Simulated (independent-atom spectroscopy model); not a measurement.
**Na₂CuP: ion backscattering**

Material: Na₂CuP, density 2.91 g/cm³ (from a cell in the Crystallography Open Database). Simulated ion backscattering from a thin film (Rutherford cross sections with L'Ecuyer screening, mean atomic weights, no energy loss or resonances); ideal resolution, and atoms about as light as the ion give no peak.

Conditions: 2.3 MeV ⁴He ions, scattering angle 160°.

| energy (keV) | assignment | relative intensity | kinematic factor | cross section (b/sr) |
| --- | --- | --- | --- | --- |
| 1162 | Na | 27.4 | 0.5053 | 0.119 |
| 1389 | P | 26.2 | 0.6040 | 0.227 |
| 1801 | Cu | 100.0 | 0.7830 | 0.866 |
